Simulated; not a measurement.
Elastic constants of GePt3: input and output

Method: DFT LDA, scalar-relativistic, plane waves, PAW.

Launched with:
```bash
dft run input.yaml --threads 4 --pin off --max-ram 12288MiB --backend cpu --events-out ev --progress --plain --runs-dir out
```

Input (bare energies are in eV):
```yaml
crystal:
  lattice:
    - [3.896260154, -3.8863820771, 0.0542675492]
    - [3.896260154, 3.8863820771, 0.0542675492]
    - [-3.8326286929, 0.0, 3.856400796]
  atoms:
    - { symbol: Ge, position: [0.271240775, 0.271240775, 0.4982013081] }
    - { symbol: Ge, position: [0.728759225, 0.728759225, 0.5017986919] }
    - { symbol: Pt, position: [0.2651387521, 0.7348612479, 0.5] }
    - { symbol: Pt, position: [0.7348612479, 0.2651387521, 0.5] }
    - { symbol: Pt, position: [0.7196714551, 0.7196714551, 0.0462359347] }
    - { symbol: Pt, position: [0.2803285449, 0.2803285449, 0.9537640653] }
    - { symbol: Pt, position: [0.8022279639, 0.1977720361, 0.0] }
    - { symbol: Pt, position: [0.1977720361, 0.8022279639, 0.0] }
basis:
  ecutwfc: 420
kpoints:
  mp_grid: { grid: [8, 8, 10] }
hamiltonian:
  xc: lda
scf:
  occupations: { method: fermi_dirac, width: 0.15 }
output:
  forces: true
  stress: true
  eigenvalues: true
elastic:
  mode: clamped_ion
  amplitude: 0.005
  stencil: two_point
```

From the output:
```
--- Elastic constants: 6 strain directions × 2 members + reference (group order 4) ---
  dense FFT box of the reference and of every strained cell: 40×40×40
  strains applied: 11, 22, 33, 23, 13, 12; error gains: componentwise 1.00 (the most a stress slope's error grows in a printed constant), spectral 1.00 (1 for all six strains in a standard setting)
  C = ∂σ_k/∂η_j (tension-positive GPa; Voigt order 11 22 33 23 13 12):
       327.329    200.021    221.030      0.000    -22.005     -0.000
       200.019    332.876    219.464      0.000     21.899      0.000
       221.022    219.451    358.523      0.000    -18.656     -0.000
        -0.000     -0.000     -0.000     92.903      0.000     -2.021
       -22.013     21.912    -18.651      0.000     97.447      0.000
         0.000     -0.000      0.000     -2.018     -0.000     79.788
  reference stress σ⁰ (GPa):     -0.003      0.001     -0.002      0.000      0.002     -0.000
  C* (energy form; C + prestress term) asymmetry max|C*_kj − C*_jk| = 1.725e-2 GPa — a small one proves nothing (zero by symmetry where the batch's group is 432, −43m or m−3m); a large one is finite-difference/SCF noise where every solve ...
  moduli (Voigt/Reuss/Hill, GPa): K = 255.53/253.81/254.67   G = 79.24/73.43/76.33   E = 208.20   ν = 0.364
  mechanically stable: yes (min eigenvalue of sym C = 75.62 GPa)
  strain η (Voigt 11):  stress-route row diagonal C_11 = 327.33 GPa, energy-path curvature d²(F+E_count+ΔE)/dδ²/Ω₀ = 327.30 GPa
         δ    σ_11 (GPa) F (eV) n_scf n_hpsi n_pw
    -5.000e-3      -1.6683      -81904.1479018      10  273123   2326
     5.000e-3       1.6050      -81904.1479925       8  218463   2350
  strain η (Voigt 22):  stress-route row diagonal C_22 = 332.88 GPa, energy-path curvature d²(F+E_count+ΔE)/dδ²/Ω₀ = 332.87 GPa
         δ    σ_22 (GPa) F (eV) n_scf n_hpsi n_pw
    -5.000e-3      -1.6928      -81904.1478632      10  270747   2328
     5.000e-3       1.6360      -81904.1479232       8  217012   2350
  strain η (Voigt 33):  stress-route row diagonal C_33 = 358.52 GPa, energy-path curvature d²(F+E_count+ΔE)/dδ²/Ω₀ = 358.48 GPa
         δ    σ_33 (GPa) F (eV) n_scf n_hpsi n_pw
    -5.000e-3      -1.8259      -81904.1476116      10  274273   2326
     5.000e-3       1.7593      -81904.1477090       8  220258   2346
  strain η (Voigt 23):  stress-route row diagonal C_44 = 92.90 GPa, energy-path curvature d²(F+E_count+ΔE)/dδ²/Ω₀ = 92.90 GPa
         δ    σ_23 (GPa) F (eV) n_scf n_hpsi n_pw
    -5.000e-3      -0.4645      -81904.1501092      10  477535   2340
     5.000e-3       0.4645      -81904.1501092       8  377198   2340
  strain η (Voigt 13):  stress-route row diagonal C_55 = 97.45 GPa, energy-path curvature d²(F+E_count+ΔE)/dδ²/Ω₀ = 97.44 GPa
         δ    σ_13 (GPa) F (eV) n_scf n_hpsi n_pw
    -5.000e-3      -0.4842      -81904.1500810      10  273810   2336
     5.000e-3       0.4903      -81904.1500640       8  219464   2342
  strain η (Voigt 12):  stress-route row diagonal C_66 = 79.79 GPa, energy-path curvature d²(F+E_count+ΔE)/dδ²/Ω₀ = 79.78 GPa
         δ    σ_12 (GPa) F (eV) n_scf n_hpsi n_pw
    -5.000e-3      -0.3989      -81904.1502347       9  460537   2344
     5.000e-3       0.3989      -81904.1502347       7  356865   2344
```

It took 11 min on 4 threads of AMD EPYC (Zen 3), on a shared host, peak memory 2.8 GiB.

In a metal, frequencies and elastic constants depend on the k mesh and the smearing, soft modes and shear constants most. Spin–orbit coupling is left out, which can shift energies with elements as heavy as these.

Clamped-ion constants are upper bounds: once the atoms relax, a strain can turn out softer or unstable.